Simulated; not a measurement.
## MgPd under pressure: fit and missing row

MgPd, Pm-3m, a = 3.186 Å. The structure is a Materials Project entry; whether it is the stable form wasn't checked. The program: PBE, PAW, 420 eV, Γ-centred 14×14×14 mesh on 2 atoms, Gaussian smearing 0.10 eV; no spin polarisation. Cell and atoms are relaxed at each pressure, and no other structure is tried, so the rows at high pressure may lie past a change of phase.

```tsv
V (Å³/atom)	P (GPa)
?	90.02
12.228	49.96
13.544	25.00
14.608	12.00
15.550	3.97
16.009	0.93
16.172	-0.03
16.350	-1.03
```

Question: Take V0 = 16.172 Å³/atom, count pressures from its P0 = -0.03 GPa, fit the third-order Birch–Murnaghan form to the other rows, and predict the missing volume.

Answer: With the Eulerian strain f = ½[(V0/V)^(2/3) − 1] and y = (P − P0)/[3f(1 + 2f)^(5/2)], the form is the line y = B0 + 1.5 B0 (B0′ − 4) f. Rows (f, y): 0.10243, 102.1; 0.06275, 98.9; 0.03508, 96.5; 0.01325, 94.3; 0.00339, 92.8; -0.00364, 93.3. Means f = 0.03554, y = 96.317; Σ(Δf)² = 0.008280, ΣΔfΔy = 0.7333; the slope is their ratio. y = 93.17 + 88.55 f GPa, so B0 = 93.2 GPa and B0′ = 4 + 2 × (88.55)/(3 × 93.17) = 4.63. P = 90.02 GPa is met at f = 0.14783 (y = 106.26), so V = V0 (1 + 2f)^(−3/2) = 10.965 Å³/atom. The run gave 10.946 Å³/atom, so the fit is 0.019 Å³/atom too high, 0.35 % of the span of the series, against an rms of 0.002 Å³/atom on the fitted rows. The row lies outside the fitted range. The points of y bend away from a line: a fourth-order term fitted to them gives P = 90.30 GPa at this row's volume (the line 90.82, the run 90.02).

Timing: 8 of the runs behind this (inputs of 2 atoms) took 5.2 to 16 s of wall time each (median 8.6 s), on one thread of Arm Neoverse V1 (where recorded). For example: PBE cell relaxation, 16 s. Launch command of the longest: `dft run input.yaml --threads 1 --pin off --max-ram 2560MiB --backend cpu --events-out ev --progress --plain --runs-dir out`. Some hosts were shared, so the times are rough. The program was a development build.
